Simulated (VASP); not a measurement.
Wanted: the native input for a VASP 6.6.1 run.

- Task: single point
- Functional: PBE
- Potentials or basis: VASP PAW PBE potentials, release 64 (Al, Ni)
- Cutoff: 520 eV
- k mesh: 4 × 4 × 6
- Occupations: gaussian, width 0.1 eV
- Spin: no spin polarisation
- Dipole correction: no
- Further INCAR settings: ALGO = Normal; EDIFF = 1e-06; NBANDS = 40

The structure of Al3Ni5 lies in POSCAR:

```
Al3Ni5
1.0
    3.2778490000     -3.7004720000      0.0000000000
    3.2778490000      3.7004720000      0.0000000000
    0.0000000000      0.0000000000      3.7252730000
Al Ni
3 5
Direct
    0.5000000000      0.5000000000      0.0000000000
    0.7787370000      0.2212630000      0.5000000000
    0.2212630000      0.7787370000      0.5000000000
    0.0000000000      0.0000000000      0.0000000000
    0.0000000000      0.5000000000      0.0000000000
    0.5000000000      0.0000000000      0.0000000000
    0.2758920000      0.2758920000      0.5000000000
    0.7241080000      0.7241080000      0.5000000000
```

The cell comes from a database or a generator and needn't be the stable form of this composition.

These files were run (other wordings do the same):

INCAR

```
PREC = Accurate
ENCUT = 520
EDIFF = 1E-6
ISMEAR = 0
SIGMA = 0.1
LREAL = F
LASPH = T
NELM = 100
ALGO = Normal
ISIF = 2
LWAVE = F
LCHARG = T
GGA = PE
LELF = T
LVHAR = T
NBANDS = 40
```

KPOINTS

```
Automatic mesh
0
Gamma
  4 4 6
```

Potentials or basis: VASP PAW PBE potentials, release 64 (Al, Ni).

Command:

```sh
$ cat potpaw_PBE.64/Al/POTCAR potpaw_PBE.64/Ni/POTCAR > POTCAR
$ mpirun -np 1 vasp_std > vasp.out
```

Results of the run:

The pressure is 6.9 GPa, the largest force is 0.022 eV/Å and the band gap on the k mesh is none (metal or under the smearing width).

Wall time 50 s on 1 thread of Intel(R) Xeon(R) 6975P-C (Granite Rapids), with other jobs on the host, peak memory 0.24 GiB.
